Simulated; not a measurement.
## TlNi2S2

The computed numbers are results of PBE with spin–orbit coupling (two-component spinors) in a plane-wave PAW code at 420 eV, 10×10×10 k-mesh, Gaussian smearing of 0.05 eV. The datasets are the program's generated set soft_2.

```
CELL_PARAMETERS angstrom
-1.90572 1.90572 6.45674
1.90572 -1.90572 6.45674
1.90572 1.90572 -6.45674
ATOMIC_POSITIONS crystal
Tl 0.00000 0.00000 0.00000
Ni 0.75000 0.25000 0.50000
Ni 0.25000 0.75000 0.50000
S 0.34220 0.34220 0.00000
S 0.65780 0.65780 0.00000
```

The chain of runs began from a cell as deposited in COD, expanded in volume.

Starting moments: Ni 2.0 μB on each such atom, all parallel. Spin axis [001] (Cartesian).

The pressure at this geometry is -0.1 GPa.

Question: Which orbitals carry the states at the Fermi level, and how many states are there?

Answer: Within 0.1 eV of it: Ni 3d 60 %, S 3p 33 % (shares among the projected shells). The density of states at the Fermi level is about 4.9 states/eV per cell, averaged over 0.3 eV.

Density of states (tetrahedra, averaged over 0.4 eV; states/eV per cell of 5 atoms; energy in eV from the Fermi level; projections on Löwdin-orthogonalised atomic orbitals, summed over sites):

```
    E  total  Ni 3d  S 3p  Tl 6p  Tl 6s  Ni 4s
-6.45    1.7    0.2   1.0    0.1    0.0    0.3
-6.05    2.4    0.3   1.5    0.1    0.0    0.3
-5.65    2.6    0.4   1.5    0.1    0.2    0.2
-5.25    2.8    0.5   1.6    0.2    0.3    0.1
-4.85    7.1    2.3   4.3    0.3    0.2    0.1
-4.45    6.5    2.0   4.0    0.1    0.2    0.0
-4.05    2.9    0.8   1.6    0.0    0.3    0.0
-3.65    4.0    1.0   1.5    0.0    1.3    0.1
-3.25    0.8    0.5   0.1    0.0    0.1    0.0
-2.85    2.6    2.4   0.0    0.1    0.0    0.0
-2.45    4.0    3.6   0.1    0.1    0.1    0.0
-2.05    8.1    7.3   0.3    0.1    0.1    0.0
-1.65   12.7   11.7   0.5    0.1    0.0    0.1
-1.25    3.0    2.5   0.3    0.1    0.0    0.0
-0.85    1.6    1.1   0.3    0.1    0.0    0.0
-0.45    7.1    5.2   1.3    0.3    0.0    0.1
-0.05    4.9    2.9   1.5    0.2    0.0    0.0
 0.35    4.0    2.1   1.5    0.1    0.0    0.0
 0.75    1.4    0.7   0.7    0.0    0.0    0.0
 1.15    0.8    0.1   0.1    0.6    0.0    0.0
 1.55    1.7    0.1   0.3    1.1    0.0    0.0
 1.95    2.0    0.1   0.3    1.3    0.0    0.1
 2.35    1.3    0.1   0.2    0.8    0.0    0.0
 2.75    1.3    0.1   0.1    1.0    0.0    0.1
 3.15    3.0    0.2   0.3    2.0    0.0    0.2
 3.55    1.3    0.1   0.1    0.9    0.0    0.1
 3.95    1.0    0.0   0.1    0.6    0.0    0.1
```

The calculation's cell holds 61 valence electrons, an odd number. Without magnetic order each Kramers pair of bands takes two, so one stays part-filled and the crystal must be a metal. (Only strong correlation, outside this picture, could make a Mott insulator of it.)

Of two timed runs behind this (inputs of 5 atoms), the shorter took 56 s of wall time and the longer 2 min, on 4 threads of Arm Neoverse V2. Among them: PBE single point with spin-orbit coupling, 2 min. Launch command: `dft run input.yaml --threads 4 --pin off --max-ram 7168MiB --backend cpu --events-out ev --progress --plain --runs-dir out`. The hosts were shared, so the times are rough. The program was a development build.
